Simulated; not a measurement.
**CuF2 (P2_1/c): magnetic orders compared**

Which of a few magnetic orders of CuF2 (P2_1/c) is lowest at one geometry?

Program: an electronic-structure code. Level of theory: DFT PBE+U (U_eff = 4 eV on Cu 3d), scalar-relativistic, plane waves, PAW. These are calculated values, not measurements.

The runs add the D3(BJ) dispersion term to the functional named.

6 further runs of the same task are left out: 6 set aside as unsound or not needed.

### 1 Starting point

Symmetry: P2_1/c, No. 14, monoclinic system. Conventional cell: a = 3.389 Å, b = 4.543 Å, c = 5.357 Å, α = 90.00°, β = 120.23°, γ = 90.00°. Cu (site symmetry -1) is surrounded by 4 F at 1.93 to 1.95 Å. Around F (site symmetry 1) lie 2 Cu at 1.93 to 1.95 Å.

As a file:

```cif
data_structure
_symmetry_space_group_name_H-M 'P2_1/c'
_symmetry_Int_Tables_number 14
_cell_length_a 3.3891
_cell_length_b 4.5432
_cell_length_c 5.3574
_cell_angle_alpha 90.000
_cell_angle_beta 120.227
_cell_angle_gamma 90.000
_cell_volume 71.27
loop_
_atom_site_label
_atom_site_type_symbol
_atom_site_symmetry_multiplicity
_atom_site_Wyckoff_symbol
_atom_site_fract_x
_atom_site_fract_y
_atom_site_fract_z
_atom_site_occupancy
Cu1 Cu 2 a 0.00000 0.00000 0.00000 1
F1 F 4 e 0.25615 0.30374 0.29057 1
```

This cell comes from an earlier session at PBE+U (U_eff = 4 eV on Cu 3d): 11.879 Å³/atom at 0.07 GPa, on a 8×4×4 mesh.

### 2 Coarse mesh, to find the state of the open shells

Input file input.yaml:

```yaml
crystal:
  lattice:
    - [3.3886729904, 0.0, 0.0539243697]
    - [0.0, 4.543206285, 0.0]
    - [-2.7703348001, 0.0, 4.5854784222]
  atoms:
    - { symbol: Cu, position: [0.0, 0.0, 0.0], spin: 1.0 }
    - { symbol: Cu, position: [0.0, 0.5, 0.5], spin: -1.0 }
    - { symbol: F, position: [0.2561458229, 0.3037419879, 0.2905698172] }
    - { symbol: F, position: [0.7438541771, 0.8037419879, 0.2094301828] }
    - { symbol: F, position: [0.7438541771, 0.6962580121, 0.7094301828] }
    - { symbol: F, position: [0.2561458229, 0.1962580121, 0.7905698172] }
basis:
  ecutwfc: 420
  ecutrho_ratio: 4
kpoints:
  mp_grid: { grid: [5, 3, 3] }
hamiltonian:
  xc: pbe
  hubbard: { sites: [{ species: Cu, l: d, u_eff: 4.0 }] }
  dispersion: d3bj
scf:
  occupations: { method: gaussian, width: 0.05 }
output:
  forces: true
  stress: true
  eigenvalues: true
  populations: true
  hubbard: { sites: [{ species: Cu, l: d }] }
magnetization:
  spin_polarized: true
```

Started as:

```
dft run input.yaml --threads 8 --pin off --max-ram 22528MiB --backend cpu --events-out ev --progress --plain --runs-dir out
```

Output, shortened:

```text
Warning: RAYON_NUM_THREADS=8 ignored (pool sized by the plan → 8); use --threads N
Cu: projections on atomic orbitals take those of the free atom [Ne] 3s2 3p6 3d10 4s1, of charge +0.00 (hamiltonian.pseudopotentials.projection_atoms); the dataset's partial waves leave at most 2.0e-6 of an orbital's norm unspanned inside its sphere
F: projections on atomic orbitals take those of the free atom [He] 2s2 2p5, of charge +0.00 (hamiltonian.pseudopotentials.projection_atoms); the dataset's partial waves leave at most 1.6e-8 of an orbital's norm unspanned inside its sphere
[...]
Pseudopotentials: kind: paw
Pseudopotential: Cu, paw, valence charge 19, recommended cutoff 420 eV (normal), Cu.paw
[...]
     4      F      7.6140     0.0025
     5      F      7.6140    -0.0025
  spilling = 0.004064 (of n_electrons = 66.000000)
--- Occupation matrices: 2 shells (run DFT+U table (all-electron-ortho-atomic); ε = 5.41e-3) ---
  Cu0 d_3D: site group Ci (-1)
  Cu0 d_3D up     Tr n = 4.9661  λ = 0.989 0.989 0.995 0.996 0.997  [2× yz 0.31 Ag(1.00) | 3× z2 0.31 Ag(1.00)]
  Cu0 d_3D dn     Tr n = 4.2386  λ = 0.258 0.989 0.996 0.997 0.998  [yz 0.54 Ag(1.00) | xy 0.42 Ag(1.00) | 3× z2 0.32 Ag(1.00)]
  Cu1 d_3D: site group Ci (-1)
  Cu1 d_3D up     Tr n = 4.2386  λ = 0.258 0.989 0.996 0.997 0.998  [yz 0.54 Ag(1.00) | xy 0.42 Ag(1.00) | 3× z2 0.32 Ag(1.00)]
  Cu1 d_3D dn     Tr n = 4.9661  λ = 0.989 0.989 0.995 0.996 0.997  [2× yz 0.31 Ag(1.00) | 3× z2 0.31 Ag(1.00)]
  Tr n, λ and their labels are of the run-group-symmetrised matrices; stabiliser: 4 of 8 elements of G0×{1,Θ} (closed), max defect 6.8e-7 at τ = 1.1e-3
```

Wall time 2.4 s (8 threads of Arm Neoverse V2, shared host); peak memory 0.51 GiB.

Result: volume 11.879 Å³/atom, pressure -0.18 GPa, mesh gap 2.21 eV, moments in the atoms' spheres Cu 0.75, -0.75 μB.

### 3 Antiferromagnetic, in the cell as typed

input.yaml, as its differences from that of step 2:

```diff
@@ -16,3 +16,3 @@
 kpoints:
-  mp_grid: { grid: [5, 3, 3] }
+  mp_grid: { grid: [8, 4, 4] }
 hamiltonian:
@@ -23,2 +23,3 @@
   occupations: { method: gaussian, width: 0.05 }
+  lower_state_search: "off"
 output:
@@ -31 +32,7 @@
   spin_polarized: true
+checkpoint:
+  read: start.run
+  write: ck
+  compress: false
+  write_wavefunctions: false
+  write_every: 100000
```

start.run is the folder with the converged state of an earlier run on this cell.

Started as:

```
dft run input.yaml --threads 8 --pin off --max-ram 22528MiB --backend cpu --events-out ev --progress --plain --runs-dir out
```

Output:

```text
Warning: RAYON_NUM_THREADS=8 ignored (pool sized by the plan → 8); use --threads N
Cu: projections on atomic orbitals take those of the free atom [Ne] 3s2 3p6 3d10 4s1, of charge +0.00 (hamiltonian.pseudopotentials.projection_atoms); the dataset's partial waves leave at most 2.0e-6 of an orbital's norm unspanned inside its sphere
F: projections on atomic orbitals take those of the free atom [He] 2s2 2p5, of charge +0.00 (hamiltonian.pseudopotentials.projection_atoms); the dataset's partial waves leave at most 1.6e-8 of an orbital's norm unspanned inside its sphere
Engine: dft, aarch64-unknown-linux-gnu
Pseudopotentials: kind: paw
Pseudopotential: Cu, paw, valence charge 19, recommended cutoff 420 eV (normal), Cu.paw
Pseudopotential: F, paw, valence charge 7, recommended cutoff 420 eV (normal), F.paw
Functional definition: PBE
  parameter kappa = 0.804
  parameter beta = 0.06672455060314922
  exchange = pbe_x(kappa = kappa, mu = beta*pi^2/3)
  correlation = pbe_c(beta = beta)
Crystal: 6 atoms, lattice volume = 71.274 Å³
Basis set: ecut = 420 eV, 1385 PW (Γ), exchange–correlation on 48×64×72 points (8 copies of the dense FFT grid, shifted against one another)
Bands: 41, of which v1, the nominal top of the filled ones, is band 33 counted from 1 (32 counted from 0)
Symmetry: 2 space group operations
Space group: P-1 (ITA 2), of the structure as read, at distance tolerance 4.1e-5 Å
Magnetic group: BNS 14.79 (UNI 86), of the structure as read, at distance tolerance 4.1e-5 Å
k-points: 68 of 128
Non-local potential: Cu, projectors of the file, l = 0: 3, l = 1: 2, l = 2: 3, l = 3: 1
Non-local potential: F, projectors of the file, l = 0: 2, l = 1: 2, l = 2: 1
PAW form: soft (Blöchl's): semilocal exchange-correlation on the pseudo side does not see the compensation charge
PAW one-centre angular grid: Cu, 590 points (default); XC on 64 Gauss nodes
PAW one-centre angular grid: F, 110 points (default); XC on 64 Gauss nodes
Initial density: read from a saved state, or passed on in memory by an earlier SCF of this step, an earlier step, the calling program or the single point that the run made first
Stability of the state it starts from, as read at its close in the collinear treatment: not read negative (Ritz values of 1 − χ₀K, real part plus size of imaginary part, from 0.40 to 0.90, by its mixing steps under the symmetry group of the SCF that read it); its run was given moments
Starting moments: Σ|m| = 2 μB on 2 of 6 sites; this step starts from the density that it was given
Initial wavefunctions: pseudopotential atomic-orbital guess
Functional: x = pbe(κ = 0.804, μ = 0.2195149727645171), c = pbe(β = 0.06672455060314922)
iter 1 solved again at ethr=2.31e-7 eV; its pass at ethr=3.10e-3 eV (dr2=1.53e-4 eV) is discarded
SCF iter   1: F=—  HF=-16481.482866 eV  |F-HF|=—  |Δ(HF+E_count)|=         —  Δρ=7.47e-6 (↑7.40e-6 ↓7.47e-6)  dr2=2.92e-8  dr2_m=2.03e-9  M=0.000 μB ∫|m|=1.850 μB  β_m=0.30  ethr=2.31e-7  ⟨swp⟩=3.0  Hψ=34591  notcnv=0
eigensolver tolerance schedule: the retry pair's looser diagonalisation over-reported the residual by 5235.42 of it (diagonalisation noise at 0.64 of the residual, at the tolerance the schedule requests for it); recorded, not acted on — ethr = c·dr2/N_el stays at c = 1.0e-1
preconditioner: auto → Resta (q_TF=auto, 2.694 Å⁻¹)  ε∞=4.7  [insulator: Δε(μ)=2.061 eV  Ē_g=16.102 eV  σ=0.050 eV  W_gap=1.00  n_scr=22 (ndim 8)  ℏωp=31.1 eV  f_vac=0.184  D(μ)=0.00/eV (n_scr^D=0)  ε∞_Penn≈4.7]
spin=Collinear: Resta preconditioning applied to the charge; magnetization (m = ρ↑ − ρ↓) channel mixes plain (no charge-response kernel on spin).
SCF iter   2: F=—  HF=-16481.482866 eV  |F-HF|=—  |Δ(HF+E_count)|=   3.81e-8  Δρ=5.27e-6 (↑5.26e-6 ↓5.27e-6)  dr2=1.40e-8  dr2_m=1.25e-9  M=0.000 μB ∫|m|=1.850 μB  β_m=0.53  ethr=4.42e-11  ⟨swp⟩=6.2  Hψ=24166  notcnv=0
SCF iter   3: F=-16481.482866 eV  HF=-16481.482866 eV  |F-HF|=3.33e-9  |Δ(HF+E_count)|=   7.58e-8  Δρ=2.80e-6 (↑2.61e-6 ↓2.80e-6)  dr2=5.71e-9  dr2_m=8.63e-10  M=0.000 μB ∫|m|=1.850 μB  ethr=2.12e-11  ⟨swp⟩=2.0  Hψ=15566  notcnv=0
SCF 1 converged in 3 iterations: F = -16481.482866 eV  dr2 = 5.71e-9
SCF converged after 3 iterations
Magnetization: 0.0000 μB (33.0000 up, 33.0000 down)
Absolute magnetization: 1.8273 μB (∫|ρ↑−ρ↓|, with the PAW one-centre terms)
Spin contamination: 0.9598 ħ² per cell (⟨S²⟩ above its minimum at these occupations)
Per-site moments (μB) at R_I (Å): [(0.7462111692066458, 0.795661108971571), (-0.7462106770547465, 0.795661108971571), (0.002155478010149493, 0.7956611089715713), (-0.0021557130114908864, 0.7956611089715712), (0.0021554780101492262, 0.795661108971571), (-0.002155713011490739, 0.795661108971571)]
Free energy (F): -16481.482866 eV
Harris-Foulkes:  -16481.482866 eV  (|F-HF|=3.33e-9)
Internal energy: -16481.482866 eV  (E = F + TS)
E sigma→0 (E₀):  -16481.482866 eV
Fermi energy:    5.503062 eV
--- Per-component energies (eV) ---
  E_band       = -1259.002877
  E_kinetic    = 1411.682952
  E_local      = -12754.619628  (includes V_loc(G=0)·N_el)
  E_nonlocal   = 1074.103909
  E_hartree    = 5416.494481
  E_xc         = -492.144265
  E_vxc        = -631.900876  (∫ρ·V_xc dr)
  E_hubbard    = 0.977055  (on-site DFT+U / exact-exchange correction)
  E_vhub       = -34.864507  (the Hubbard potential's part of the band-sum identity)
  E_paw        = -4122.748230  (= ΣΔE_a)
  E_vpaw       = -1156.409324  (= ΣTr[D̂ρ^β])
  E_aug_tail   = 0.008984  (compensation charges beyond the density's cutoff)
  E_ewald      = -7014.390408
  E_disp       = -0.847716  (pairwise vdW)
  E_smearing   = -0.000000  (= −TS)
  E_closure    = 0.000000  (closes the sum)
  Σ components = -16481.482866   (vs F -16481.482866, Δ=0.00e0)
--- Forces (eV/Å), atoms counted from 1 ---
  atom   1  Cu     0.00000000     0.00000000     0.00000000
  atom   2  Cu     0.00000000     0.00000000     0.00000000
  atom   3  F     -0.06001605    -0.01696749    -0.02015605
  atom   4  F      0.06001629    -0.01696759     0.02015612
  atom   5  F      0.06001605     0.01696749     0.02015605
  atom   6  F     -0.06001629     0.01696759    -0.02015612
  max |Σ_I F_I| component: 0.00e0 eV/Å
--- Stress (GPa, compression-positive) ---
       -0.279830       0.000010      -0.023128
        0.000009      -0.184435       0.000010
       -0.023231       0.000010      -0.078934
  P = ⅓ Tr σ = -0.1811 GPa (-1.811 kbar)
--- Band table (eV; the first three rows and the last of 136) ---
  k-point 0 ↑: bands = ["-107.1809", "-106.1674", "-65.0900", "-65.0151", "-63.7654", "-63.7458", "-63.4631", "-63.1192", "-17.2727", "-16.5452", "-16.5163", "-16.4979", "-1.5843", "-1.3360", "-0.4144", "-0.0364", "0.3906", "0.8309", "1.1663", "1.2384", "1.5726", "1.7132", "1.8134", "1.8339", "2.2202", "2.6392", "2.9382", "2.9998", "3.0216", "3.3340", "3.4803", "4.0990", "4.3915", "6.9721", "8.8893", "14.2876", "14.5303", "15.0674", "18.4795", "19.2326", "19.4827"]
  k-point 1 ↑: bands = ["-107.1809", "-106.1674", "-65.0900", "-65.0151", "-63.7654", "-63.7458", "-63.4631", "-63.1192", "-17.1770", "-16.6774", "-16.5244", "-16.4678", "-1.3691", "-1.1761", "-0.2353", "0.0176", "0.4147", "0.5409", "0.8256", "1.0266", "1.1445", "1.5775", "2.0006", "2.1804", "2.4502", "2.7347", "2.7600", "2.8431", "3.1954", "3.3610", "3.4592", "3.9949", "4.2957", "6.9070", "9.6907", "13.2808", "14.5947", "15.5029", "18.7128", "18.9773", "19.4639"]
  k-point 2 ↑: bands = ["-107.1810", "-106.1675", "-65.0900", "-65.0151", "-63.7654", "-63.7459", "-63.4631", "-63.1192", "-16.9377", "-16.9360", "-16.5290", "-16.4579", "-1.2658", "-0.4631", "-0.4327", "0.1952", "0.2396", "0.3754", "0.4932", "0.8418", "0.9248", "1.3139", "2.0758", "2.4667", "2.5440", "2.7046", "2.8197", "3.0284", "3.0576", "3.1060", "3.7298", "3.9560", "4.0993", "6.8347", "11.3967", "11.4658", "15.2315", "15.2637", "18.5765", "18.5835", "20.7422"]
  k-point 67 ↓: bands = ["-107.1810", "-106.1675", "-65.0899", "-65.0157", "-63.7653", "-63.7465", "-63.4637", "-63.1197", "-16.6978", "-16.6884", "-16.6839", "-16.6332", "-1.4599", "-0.6266", "-0.3833", "0.2045", "0.3769", "0.4740", "0.9278", "1.0592", "1.4381", "1.5189", "1.6985", "1.7771", "1.8642", "2.3547", "2.4235", "2.7872", "2.8055", "3.0581", "3.4611", "3.5131", "4.4729", "6.8994", "14.0483", "14.1689", "14.9174", "14.9443", "18.3642", "18.3762", "18.8671"]
Occupation matrices written to <dir>
--- Löwdin populations: 6 sites ---
  site symbol       q [e]    m [muB]
     0     Cu     17.6378     0.7176
     1     Cu     17.6378    -0.7176
     2      F      7.6140     0.0025
     3      F      7.6140    -0.0025
     4      F      7.6140     0.0025
     5      F      7.6140    -0.0025
  spilling = 0.004064 (of n_electrons = 66.000000)
--- Occupation matrices: 2 shells (run DFT+U table (all-electron-ortho-atomic); ε = 4.96e-3) ---
  Cu0 d_3D: site group Ci (-1)
  Cu0 d_3D up     Tr n = 4.9661  λ = 0.989 0.989 0.995 0.996 0.997  [2× yz 0.31 Ag(1.00) | 3× z2 0.31 Ag(1.00)]
  Cu0 d_3D dn     Tr n = 4.2386  λ = 0.258 0.989 0.996 0.997 0.998  [yz 0.54 Ag(1.00) | xy 0.42 Ag(1.00) | 3× z2 0.32 Ag(1.00)]
  Cu1 d_3D: site group Ci (-1)
  Cu1 d_3D up     Tr n = 4.2386  λ = 0.258 0.989 0.996 0.997 0.998  [yz 0.54 Ag(1.00) | xy 0.42 Ag(1.00) | 3× z2 0.32 Ag(1.00)]
  Cu1 d_3D dn     Tr n = 4.9661  λ = 0.989 0.989 0.995 0.996 0.997  [2× yz 0.31 Ag(1.00) | 3× z2 0.31 Ag(1.00)]
  Tr n, λ and their labels are of the run-group-symmetrised matrices; stabiliser: 4 of 8 elements of G0×{1,Θ} (closed), max defect 7.8e-7 at τ = 1.1e-3
```

It took 3.1 s on 8 threads of Arm Neoverse V2, shared host; peak memory 0.73 GiB.

This gives: volume 11.879 Å³/atom, pressure -0.18 GPa, gap on the mesh 2.06 eV, moments in the atoms' spheres Cu 0.75, -0.75 μB.

In this order, neighbours among magnetic atoms: 2 of 6 parallel, 0 of 4 parallel (shell by shell, nearest first).

### 4 Coarse mesh, to find the state of the open shells

Input file input.yaml:

```yaml
crystal:
  lattice:
    - [2.7703348001, 0.0, -4.5854784222]
    - [0.0, 4.543206285, 0.0]
    - [4.0070111807, 0.0, 4.6933271616]
  atoms:
    - { symbol: Cu, position: [0.0, 0.0, 0.0], spin: 1.0 }
    - { symbol: Cu, position: [-0.5, 0.5, 0.0], spin: -1.0 }
    - { symbol: F, position: [-0.1624969057, 0.3037419879, 0.1280729115] }
    - { symbol: F, position: [0.1624969057, 0.8037419879, 0.3719270885] }
    - { symbol: F, position: [-0.3375030943, 0.6962580121, 0.3719270885] }
    - { symbol: F, position: [-0.6624969057, 0.1962580121, 0.1280729115] }
    - { symbol: Cu, position: [0.5, 0.0, 0.5], spin: -1.0 }
    - { symbol: Cu, position: [0.0, 0.5, 0.5], spin: 1.0 }
    - { symbol: F, position: [0.3375030943, 0.3037419879, 0.6280729115] }
    - { symbol: F, position: [0.6624969057, 0.8037419879, 0.8719270885] }
    - { symbol: F, position: [0.1624969057, 0.6962580121, 0.8719270885] }
    - { symbol: F, position: [-0.1624969057, 0.1962580121, 0.6280729115] }
basis:
  ecutwfc: 420
  ecutrho_ratio: 4
kpoints:
  mp_grid: { grid: [3, 3, 3] }
hamiltonian:
  xc: pbe
  hubbard: { sites: [{ species: Cu, l: d, u_eff: 4.0 }] }
  dispersion: d3bj
scf:
  occupations: { method: gaussian, width: 0.05 }
output:
  forces: true
  stress: true
  eigenvalues: true
  populations: true
  hubbard: { sites: [{ species: Cu, l: d }] }
magnetization:
  spin_polarized: true
```

Started as:

```
dft run input.yaml --threads 8 --pin off --max-ram 22528MiB --backend cpu --events-out ev --progress --plain --runs-dir out
```

Output, shortened:

```text
Warning: RAYON_NUM_THREADS=8 ignored (pool sized by the plan → 8); use --threads N
Cu: projections on atomic orbitals take those of the free atom [Ne] 3s2 3p6 3d10 4s1, of charge +0.00 (hamiltonian.pseudopotentials.projection_atoms); the dataset's partial waves leave at most 2.0e-6 of an orbital's norm unspanned inside its sphere
[...]
  Cu6 d_3D up     Tr n = 4.2396  λ = 0.260 0.989 0.996 0.997 0.998  [yz 0.54 Ag(1.00) | 4× z2 0.24 Ag(1.00)]
  Cu6 d_3D dn     Tr n = 4.9665  λ = 0.989 0.990 0.995 0.996 0.997  [5× z2 0.20 Ag(1.00)]
  Cu7 d_3D: site group Ci (-1)
  Cu7 d_3D up     Tr n = 4.9665  λ = 0.989 0.990 0.995 0.996 0.997  [5× z2 0.20 Ag(1.00)]
  Cu7 d_3D dn     Tr n = 4.2396  λ = 0.260 0.989 0.996 0.997 0.998  [yz 0.54 Ag(1.00) | 4× z2 0.24 Ag(1.00)]
  Tr n, λ and their labels are of the run-group-symmetrised matrices; stabiliser: 8 of 16 elements of G0×{1,Θ} (closed), max defect 4.9e-6 at τ = 3.0e-3
```

Wall time 4.4 s (8 threads of Arm Neoverse V2, shared host); peak memory 0.89 GiB.

This gives: volume 11.879 Å³/atom, pressure -0.20 GPa, gap on the mesh 2.30 eV, moments in the atoms' spheres Cu 0.75, -0.75 μB.

(Part 1 of 3 ends here.)
